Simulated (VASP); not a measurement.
Here is a VASP 6.6.1 calculation.

Contents of INCAR:

```
  ALGO = Normal
  EDIFF = 1E-6
  ENCUT = 520
  GGA = PE
  ISIF = 2
  ISMEAR = 0
  LASPH = T
  LCHARG = T
  LELF = T
  LREAL = F
  LWAVE = F
  NELM = 80
  PREC = Accurate
  SIGMA = 0.02
```

Contents of KPOINTS:

```
k-points
0
Gamma
  10 10 10
```

POSCAR

```
TaC
1.0
    0.0000000000      2.2230000000      2.2230000000
    2.2230000000      0.0000000000      2.2230000000
    2.2230000000      2.2230000000      0.0000000000
Ta C
1 1
Direct
    0.0000000000      0.0000000000      0.0000000000
    0.5000000000      0.5000000000      0.5000000000
```

Potentials or basis: VASP PAW PBE potentials, release 64 (Ta_pv, C).

Run with:

```bash
$ cat potpaw_PBE.64/Ta_pv/POTCAR potpaw_PBE.64/C/POTCAR > POTCAR
$ mpirun -np 1 vasp_std > vasp.out
```

(1) Estimate the pressure.

(2) Estimate the band gap on the k mesh.

## Answers

(1) 7.3 GPa.

(2) none (metal or under the smearing width).

Time and hardware: the VASP run behind this (2 atoms in its input) took 5.9 s (wall time) on one MPI rank of Intel Xeon Platinum 8559C (Emerald Rapids). The host was shared with other jobs, which can slow a run.
